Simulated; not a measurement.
How much do the gradients of Sr3GeO5 depend on the method?

Cell: a computed structure from the Materials Project (it need not be an observed phase), taken as it stands.

Space group P4/ncc:1 (No. 130); a = 6.9626, c = 11.3418 Å.

| site | Wyckoff | site symmetry | x | y | z |
| --- | --- | --- | --- | --- | --- |
| Sr1 | 4c | 4.. | 0.0000 | 0.5000 | 0.9926 |
| Sr3 | 8f | ..2 | 0.1816 | 0.1816 | 0.2500 |
| Ge | 4b | -4.. | 0.0000 | 0.0000 | 0.0000 |
| O17 | 4c | 4.. | 0.0000 | 0.5000 | 0.2557 |
| O19 | 16g | 1 | 0.1397 | 0.1412 | 0.9026 |

One atom of each set is listed.

First run. The numbers come from a DFT calculation (PBE, plane waves and PAW, scalar-relativistic, 420 eV cutoff, Γ-centred 3×3×2 k-points, Fermi–Dirac smearing 0.02 eV).

```csv
site,V_zz (10²¹ V/m²),η
Sr1,-4.43,0.00
Sr3,-8.53,0.18
Ge,-3.20,0.00
O17,2.07,0.00
O19,7.68,0.20
```

Second run. The same atoms and settings, except that the functional is r2SCAN and the cutoff is 500 eV.

Q: Given the first result, estimate the second.

A: 

| site | V_zz | η | change of V_zz |
| --- | --- | --- | --- |
| Sr1 | -4.58 | 0.00 | -0.15 |
| Sr3 | -8.67 | 0.17 | -0.14 |
| Ge | -3.25 | 0.00 | -0.05 |
| O17 | 2.22 | 0.00 | +0.15 |
| O19 | 7.75 | 0.21 | +0.07 |

The largest change of V_zz is on O17, from 2.07 to 2.22. In per cent, |V_zz| changes by +2 to +3 on Sr, +2 on Ge, +1 to +7 on O (all sites that start above 0.5).

Without spin–orbit coupling (the program notes it for Sr) the gradients can shift by some per cent, and by up to a factor of two, as the program warns.
For the second run: The largest force is 0.4 eV/Å, so the atoms aren't at the calculated equilibrium and relaxing them would move these values.

Cost: of two timed runs behind this (inputs of 36 atoms), the shorter took 72 s of wall time and the longer 2.8 min, on one thread of Arm Neoverse V2. Launch command: `dft run input.yaml --threads 1 --pin off --max-ram 2560MiB --backend cpu --events-out ev --progress --plain --runs-dir out`. The hosts were shared, so the times are rough. The program was a development build.
